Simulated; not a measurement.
## How much do the gradients of BaLiB3S6 depend on the method?

Cell: a COD entry whose atoms were relaxed with PBE, the cell held.

```cif
data_BaLiB3S6
_symmetry_space_group_name_H-M 'Cc'
_symmetry_Int_Tables_number 9
_cell_length_a 15.1160
_cell_length_b 8.8240
_cell_length_c 8.1790
_cell_angle_alpha 90.000
_cell_angle_beta 117.460
_cell_angle_gamma 90.000
loop_
_atom_site_label
_atom_site_type_symbol
_atom_site_symmetry_multiplicity
_atom_site_Wyckoff_symbol
_atom_site_fract_x
_atom_site_fract_y
_atom_site_fract_z
Ba Ba 4 a 0.7408 0.1211 0.4740
Li Li 4 a 0.3986 0.1012 0.4305
B5 B 4 a 0.2017 0.0413 0.5487
B7 B 4 a 0.9813 0.9997 0.4492
B9 B 4 a 0.5698 0.8160 0.5218
S11 S 4 a 0.4566 0.7028 0.4364
S13 S 4 a 0.5705 0.0105 0.5808
S15 S 4 a 0.1010 0.9095 0.5088
S17 S 4 a 0.3176 0.9609 0.5863
S19 S 4 a 0.8768 0.8806 0.4058
S21 S 4 a 0.6926 0.7477 0.5611
```

One atom of each set is listed; the run and its k-mesh use a cell of 22 atoms with edges of 8.75, 8.75, 8.18 Å.

First run. Computed with an electronic-structure code: DFT, PBE, plane waves and PAW, scalar-relativistic, 420 eV cutoff, Γ-centred 4×4×4 k-points, Fermi–Dirac smearing 0.02 eV.

```json
{"site": "Ba", "V_zz (10²¹ V/m²)": "-4.28", "η": "0.81"}
{"site": "Li", "V_zz (10²¹ V/m²)": "0.047", "η": "0.94"}
{"site": "B5", "V_zz (10²¹ V/m²)": "2.39", "η": "0.38"}
{"site": "B7", "V_zz (10²¹ V/m²)": "2.27", "η": "0.28"}
{"site": "B9", "V_zz (10²¹ V/m²)": "2.24", "η": "0.36"}
{"site": "S11", "V_zz (10²¹ V/m²)": "9.86", "η": "0.37"}
{"site": "S13", "V_zz (10²¹ V/m²)": "-8.64", "η": "0.86"}
{"site": "S15", "V_zz (10²¹ V/m²)": "9.72", "η": "0.31"}
{"site": "S17", "V_zz (10²¹ V/m²)": "-9.24", "η": "0.88"}
{"site": "S19", "V_zz (10²¹ V/m²)": "8.95", "η": "0.84"}
{"site": "S21", "V_zz (10²¹ V/m²)": "9.11", "η": "0.30"}
```

Second run. The same atoms and settings, except that the functional is r2SCAN and the cutoff is 500 eV.

**Question.** What does the second run give?

**Answer.** 

| site | V_zz | η | change of V_zz |
| --- | --- | --- | --- |
| Ba | -4.47 | 0.80 | -0.19 |
| Li | 0.043 | 0.86 | 0.00 |
| B5 | 2.53 | 0.37 | +0.14 |
| B7 | 2.41 | 0.27 | +0.14 |
| B9 | 2.38 | 0.35 | +0.14 |
| S11 | 9.94 | 0.37 | +0.08 |
| S13 | -8.89 | 0.91 | -0.25 |
| S15 | 9.75 | 0.30 | +0.03 |
| S17 | -9.41 | 0.92 | -0.17 |
| S19 | 9.22 | 0.83 | +0.27 |
| S21 | 9.22 | 0.33 | +0.11 |

The largest change of V_zz is on S19, from 8.95 to 9.22. In per cent, |V_zz| changes by +4 on Ba, +6 to +7 on B, 0 to +3 on S (all sites that start above 0.5).

Without spin–orbit coupling (the program notes it for Ba) the gradients can shift by some per cent, and by up to a factor of two, as the program warns.

Run times: of two timed runs behind this (inputs of 22 atoms), the shorter took 5.3 min of wall time and the longer 8.1 min, on one thread of Arm Neoverse V1. Launch command: `dft run input.yaml --threads 1 --pin off --max-ram 3072MiB --backend cpu --events-out ev --progress --plain --runs-dir out`. The hosts were shared, so the times are rough. The program was a development build.
